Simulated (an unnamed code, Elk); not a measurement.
**Core levels of ZrS**

```yaml
crystal:
  lattice:
    - [0.00000, 2.62351, 2.62351]
    - [2.62351, 0.00000, 2.62351]
    - [2.62351, 2.62351, 0.00000]
  atoms:
    - { symbol: Zr, position: [0.00000, 0.00000, 0.00000] }
    - { symbol: S, position: [0.50000, 0.50000, 0.50000] }
```

Atom numbers follow the list: Zr1, S2.

The conventional cell has a = 5.247 Å, b = 5.247 Å, c = 5.247 Å, α = 90.00°, β = 90.00°, γ = 90.00°. Around Zr (atom 1) lie 6 S at 2.62 Å. S (atom 2) has 6 Zr at 2.62 Å as nearest neighbours.

The cell is the one relaxed in the Materials Project (mp-1925), not relaxed further here; entries there can be hypothetical.

These are results of DFT, PBE, all-electron APW+lo, Dirac cores, scalar-relativistic bands in Elk 11.2.3 with local patches, not measurements.

The runs use a Γ-centred 10×10×10 k mesh, Fermi–Dirac smearing of 0.0544 eV, R·Kmax = 8 on the mean sphere radius, lmax = 10, no spin polarisation; Elk's stock basis has no local orbital for empty d or f shells, so empty levels can lie too high; the unnamed code's LAPW agrees with Elk's plain run of this crystal in finding no gap (where the two part, Elk's levels and gaps are left out).

Levels are Kohn–Sham eigenvalues in eV below the Fermi level. Cores are solved by the Dirac equation on point nuclei, without Breit or QED terms; the bands are scalar-relativistic. These are initial-state values: measured binding energies are usually larger (except deep s levels of the heaviest atoms), while splittings and shifts carry over better.

S2 (sphere radius 2.09 bohr, 14.33 e inside): 1s 2401.4, 2s 207.57, 2p1/2 153.18, 2p3/2 151.92

Q: List the core levels of Zr1.

A: 1s 17813.0, 2s 2463.9, 2p1/2 2255.1, 2p3/2 2169.2, 3s 400.11, 3p1/2 322.36, 3p3/2 308.69, 3d3/2 171.66, 3d5/2 169.16.

Q: What are the spin–orbit splittings of the core shells of Zr1?

A: 2p 85.9 eV, 3p 13.7 eV, 3d 2.5 eV.

Shifts from these values (positive: deeper below the Fermi level) under changes of the run:

```json
{"change": "functional AM05", "Zr1 1s (eV)": "-24.20", "Zr1 3d5/2 (eV)": "+0.02", "S2 1s (eV)": "-7.92", "S2 2p3/2 (eV)": "-0.18"}
{"change": "volume scaled by 1.05", "Zr1 1s (eV)": "+0.16", "Zr1 3d5/2 (eV)": "+0.14", "S2 1s (eV)": "-0.01", "S2 2p3/2 (eV)": "-0.04"}
```

Wall-clock with 2 atoms in the input: unnamed code, 19 s, on one thread (processor not recorded). Time covers all that its run computed. The unnamed code was a development build.
